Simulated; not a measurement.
Runs of the program on LaAg. It takes space group Pm-3m (No. 221, cubic). The conventional cell has a = 3.760 Å, b = 3.760 Å, c = 3.760 Å, α = 90.00°, β = 90.00°, γ = 90.00°. La (site symmetry m-3m) is surrounded by 8 Ag at 3.26 Å. Ag (site symmetry m-3m) is surrounded by 8 La at 3.26 Å.

| task | level | potentials or basis | spin | cell | k mesh | cutoff (eV) | basis error allowed | pressure (GPa) | relaxed volume (Å³/atom) |
| --- | --- | --- | --- | --- | --- | --- | --- | --- | --- |
| band structure | PBEsol | all-electron LAPW, scalar-relativistic | off | as given | 5 × 5 × 5 | 168 | 0.001 eV/atom | -0.2 | - |
| relaxation of cell and atoms | PBEsol | all-electron LAPW, scalar-relativistic | off | relaxed | 5 × 5 × 5 | - | 0.001 eV/atom | 0.0 | 26.50 |
| band structure | LDA | all-electron LAPW, scalar-relativistic | off | as given | 7 × 7 × 7 | 167 | 0.001 eV/atom | (b) | - |
| band structure | PBEsol | all-electron LAPW, relativistic spinors | SOC, no magnetisation | as given | 5 × 5 × 5 | 169 | 0.001 eV/atom | -0.2 | - |
| band structure | PBEsol | all-electron LAPW, scalar-relativistic | off | as given | 7 × 7 × 7 | 168 | 0.001 eV/atom | -0.4 | - |
| relaxation of cell and atoms | PBEsol | all-electron LAPW, relativistic spinors | SOC, no magnetisation | relaxed | 5 × 5 × 5 | - | 0.001 eV/atom | 0.0 | 26.47 |
| band structure | r2SCAN | all-electron LAPW, scalar-relativistic | off | as given | 7 × 7 × 7 | 168 | 0.001 eV/atom | (a) | - |

Alike in all rows: smearing fermi-dirac 0.05 eV.

Problem. Fill in the values left out.

Solution. (a) 2.6; (b) -2.5.

Caveats: the k mesh is thin for a metal, which can move the energy by tens of meV per atom (some runs).

Not every run made on this cell is shown here.

Wall time of the runs with 2 atoms in the input: r2SCAN band structure, 6.4 s; LDA band structure, 6.5 s; PBEsol band structure (2 runs), 6.2 to 6.8 s each; PBEsol cell relaxation, 8.7 s; PBEsol band structure with spin-orbit coupling, 37 s; PBEsol cell relaxation with spin-orbit coupling, 59 s. They ran on 2 threads of various AMD EPYC and Arm Neoverse processors. Each time covers all that its run computed. The hosts were shared, and the program was a development build.
